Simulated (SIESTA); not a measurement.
A run of SIESTA 5.4.2:

Contents of BP.fdf:

```
SystemName                      BP
SystemLabel                     BP
NumberOfSpecies                 2
NumberOfAtoms                   4
%block ChemicalSpeciesLabel
  1  15 P
  2   5 B
%endblock ChemicalSpeciesLabel

LatticeConstant                 1.0 Ang
%block LatticeVectors
     3.1883156361     0.0000000000     0.0000000000
    -1.5941578181     2.7611623362     0.0000000000
     0.0000000000     0.0000000000     5.2900735300
%endblock LatticeVectors
AtomicCoordinatesFormat         Fractional
%block AtomicCoordinatesAndAtomicSpecies
     0.3333333333     0.6666666667     0.3745926600  1  P
     0.6666666667     0.3333333333     0.8745926600  1  P
     0.3333333333     0.6666666667     0.0004073400  2  B
     0.6666666667     0.3333333333     0.5004073400  2  B
%endblock AtomicCoordinatesAndAtomicSpecies

%block kgrid.MonkhorstPack
   10   0   0  0.0
    0  10   0  0.0
    0   0   5  0.0
%endblock kgrid.MonkhorstPack
XC.Functional                   GGA
XC.Authors                      PBE
PAO.BasisSize                   DZP
PAO.EnergyShift                 0.003 Ry
Mesh.Cutoff                     500 Ry
OccupationFunction              FD
ElectronicTemperature           0.05 eV
MaxSCFIterations                120
SCF.MustConverge                false
SCF.Mixer.Method                Pulay
SCF.Mixer.Weight                0.25
SCF.Mixer.History               8
SCF.DM.Tolerance                5.0e-05
SCF.H.Tolerance                 1.0e-03 eV
WriteForces                     true
Charge.Mulliken                 end
Charge.Hirshfeld                end
Charge.Voronoi                  end
SaveRho                         true
SaveElectrostaticPotential      true
```

Potentials or basis: PseudoDojo 0.4 standard (PBE files), DZP (energy shift 0.003 Ry).

Launch:

```sh
$ siesta BP.fdf > BP.out 2>&1
```

Hardware: 1 thread of Arm Neoverse V1 (shared host).

Question: How long does it take, and how much memory?

Answer: Run time: 73 s on 1 thread of Arm Neoverse V1 (shared host), peak memory 0.28 GiB. Counts: scf iterations 9, k points 260, bands 52.
